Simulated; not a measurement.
Strain and field gradients in ZrN

Cell: an entry of the Crystallography Open Database (COD), whose atoms a relaxation with PBE at fixed cell left in place.

```yaml
crystal:
  lattice:
    - [0.00000, 2.28423, 2.28423]
    - [2.28423, 0.00000, 2.28423]
    - [2.28423, 2.28423, 0.00000]
  atoms:
    - { symbol: Zr, position: [0.00000, 0.00000, 0.00000] }
    - { symbol: N, position: [0.50000, 0.50000, 0.50000] }
```

Atoms are numbered from 1 in the order listed; like atoms form one site, named after its first atom.

The numbers come from a DFT calculation (PBE, plane waves and PAW, scalar-relativistic, 420 eV cutoff, Γ-centred 18×18×18 k-points, Fermi–Dirac smearing 0.05 eV).

The cell is stretched along z (the third Cartesian axis of the run's cell), x and y held, and the ions relax again each time.

```
strain along z (%)  Zr: V along z (10²¹ V/m²)  N: V along z (10²¹ V/m²)
                -3                      -5.88                     -1.06
                -2                      -3.81                     -0.70
                -1                      -1.86                     -0.35
                 0                       0.00                      0.00
                +1                       1.76                      0.34
                +2                       3.43                      0.66
                +3                          ?                         ?
```

(1) Estimate the row at +3 % from the others.

Results:

(1) Zr: 5.01; N: 0.97. Worked for Zr: a straight line through the other 6 rows has a slope of 1.860 × 10²¹ V/m² per per cent of strain and gives 5.45 at +3 %, against 5.01 from the run; over all rows the step per per cent runs from 2.07 at the compressed end to 1.59 at the stretched end, so the response isn't a straight line. For 91Zr that is −7.9 MHz of C_Q per per cent. Worked for N: a straight line through the other 6 rows has a slope of 0.344 × 10²¹ V/m² per per cent of strain and gives 1.02 at +3 %, against 0.97 from the run, so the response is nearly linear here. For ¹⁴N that is 0.17 MHz of C_Q per per cent. Without strain Zr and N sit on a cubic site without a gradient, so the whole gradient comes from the strain.

Run times: 7 timed runs behind this (inputs of 2 atoms) took 4.9 to 10 s of wall time each (median 9.4 s), on one thread of Intel Xeon Platinum 8488C (Sapphire Rapids). Launch command: `dft run input.yaml --threads 1 --pin off --max-ram 3072MiB --backend cpu --events-out ev --progress --plain --runs-dir out`. The hosts were shared with other jobs. The program was a development build.
